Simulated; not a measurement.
A series in volume per atom on AlIr

Periodic Kohn-Sham DFT of a crystal at fixed atoms; pressure and stress are positive in compression; the energy is the free energy less that of spherical unpolarised free atoms; site moments are those in the method's own spheres, positive along +z. The results are calculated, by an electronic-structure code.

Cell of the first row (space group Pm-3m, No. 221):
```
CELL_PARAMETERS angstrom
2.95410 0.00000 0.00000
0.00000 2.95410 0.00000
0.00000 0.00000 2.95410
ATOMIC_POSITIONS crystal
Al 0.00000 0.00000 0.00000
Ir 0.50000 0.50000 0.50000
```

Settings of every row: method frozen-core PAW; functional PBE; relativity scalar; k mesh 14x14x14; filling fermi-dirac; smearing width 0.05 eV; wave cutoff 420 eV; paw set soft_2.

Atom start moment: 0 on all atoms.

Limits: no spin-orbit coupling on heavy atoms; the cell comes from a prototype or a list of computed structures and needn't be the stable phase.

```csv
row,volume per atom (Å³),pressure (GPa)
1,12.89,?
2,13.158,10.432
3,13.427,5.095
4,13.695,0.308
5,13.964,-3.981
```

Question: what pressure should row 1 give?

Worked fit of pressure. Take u = (V_r/V)^(2/3) − 1 with V_r = 13.561 Å³ an atom, which is twice the finite (Eulerian) strain; such expansions in the strain, on which the Birch-Murnaghan equation of state is built, carry the rest volume and the bulk modulus. The shown rows have u = 0.02032, 0.00664, -0.00653, -0.01933. Least squares give pressure = 2.6365 + 362.563 × u + 1041.12 × u² GPa; a straight line predicts inner rows, each left out in turn, worse (root mean square 0.26 against 0.012 GPa). The rows lie off it by -0.002, 0.005, -0.005, 0.002 (root mean square 0.0038 GPa). The pressure vanishes at u = -0.0074, or V = 13.71 Å³ an atom, and there the bulk modulus at fixed shape and fractions is B = −V dP/dV = (2/3)(1 + u) dP/du = 230 GPa. The withheld row has u = 0.03441, so the fit gives 2.6365 + 362.563 × (0.03441) + 1041.12 × (0.03441)² = 16.345 GPa.

The calculation gave 16.383 GPa. The fit lies 0.038 GPa (0.19 % of the column's range) below it; its largest miss of a shown row is 0.005 GPa. This row lies beyond the range of the fit.

Cost: 5 timed runs behind this (inputs of 2 atoms) took 2.2 to 13 s of wall time each (median 2.4 s), on one thread of Intel Xeon Platinum 8581C (Emerald Rapids). Launch command: `dft run input.yaml --threads 1 --pin off --max-ram 2048MiB --backend cpu --events-out ev --progress --plain --runs-dir out`. The hosts were shared, so the times are rough. The program was a development build.
